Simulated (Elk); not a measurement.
## TbTl: Fourier components of the all-electron density

```
Tb Tl
1.0
     3.77848    0.00000    0.00000
     0.00000    3.77848    0.00000
     0.00000    0.00000    3.77848
Tb Tl
1 1
Direct
  0.00000 0.00000 0.00000
  0.50000 0.50000 0.50000
```

Atom numbers follow the list: Tb1, Tl2.

The cell is the one relaxed in the Materials Project (mp-30878), not relaxed further here; entries there can be hypothetical.

Where the f shell is localised, expect the real compound to differ from this run without U.

Runs of this kind can end on a higher state of the open shell or of the magnetic order, so this needn't be the ground state of the method.

Spin–orbit coupling is left out, though it moves levels of the heavy atoms by tenths of an eV or more.

Level of theory: Elk 11.2.3 with local patches, DFT, PBE, all-electron APW+lo, Dirac cores, scalar-relativistic bands.

Sampling and basis: a Γ-centred 8×8×8 k mesh, Fermi–Dirac smearing of 0.0816 eV, R·Kmax = 8 on the mean sphere radius, lmax = 10, spin-polarised from start moments Tb1 up, ending with a cell moment of 5.96 μB; no run of a second program bears this one out, and levels, gaps and moments can depend on Elk's basis and start.

|F| is in electrons for the cell listed above (2 atoms), for atoms at rest (no thermal factor, no anomalous dispersion); h k l refer to that cell's reciprocal vectors, one member of each set of equal d and |F|.

```json
{"h k l": "1 0 0", "count": "6", "d (Å)": "3.7785", "sin θ/λ (1/Å)": "0.132", "F modulus (e)": "15.95"}
{"h k l": "1 -1 0", "count": "12", "d (Å)": "2.6718", "sin θ/λ (1/Å)": "0.187", "F modulus (e)": "124.27"}
{"h k l": "1 1 1", "count": "8", "d (Å)": "2.1815", "sin θ/λ (1/Å)": "0.229", "F modulus (e)": "14.57"}
{"h k l": "0 0 2", "count": "6", "d (Å)": "1.8892", "sin θ/λ (1/Å)": "0.265", "F modulus (e)": "112.82"}
{"h k l": "1 2 0", "count": "24", "d (Å)": "1.6898", "sin θ/λ (1/Å)": "0.296", "F modulus (e)": "13.96"}
{"h k l": "1 -2 1", "count": "24", "d (Å)": "1.5426", "sin θ/λ (1/Å)": "0.324", "F modulus (e)": "?"}
{"h k l": "0 2 -2", "count": "12", "d (Å)": "1.3359", "sin θ/λ (1/Å)": "0.374", "F modulus (e)": "98.24"}
{"h k l": "0 3 0", "count": "6", "d (Å)": "1.2595", "sin θ/λ (1/Å)": "0.397", "F modulus (e)": "13.08"}
{"h k l": "1 -2 2", "count": "24", "d (Å)": "1.2595", "sin θ/λ (1/Å)": "0.397", "F modulus (e)": "13.01"}
{"h k l": "3 1 0", "count": "24", "d (Å)": "1.1949", "sin θ/λ (1/Å)": "0.418", "F modulus (e)": "?"}
{"h k l": "1 -3 1", "count": "24", "d (Å)": "1.1393", "sin θ/λ (1/Å)": "0.439", "F modulus (e)": "?"}
{"h k l": "2 -2 -2", "count": "8", "d (Å)": "1.0908", "sin θ/λ (1/Å)": "0.458", "F modulus (e)": "88.70"}
```

**Question.** Fill in the row 1 -3 1.

**Answer.** |F| = 12.64 e.

**Question.** Fill in the row 1 -2 1.

**Answer.** |F| = 104.64 e.

**Question.** Fill in the row 3 1 0.

**Answer.** |F| = 93.00 e.

**Question.** What is F(000)?

**Answer.** The number of electrons in the cell, 146.

Timing: the Elk run behind this (2 atoms in its input) took 4.8 min on one thread (processor not recorded). Launch command: `OMP_NUM_THREADS=1 elk`.
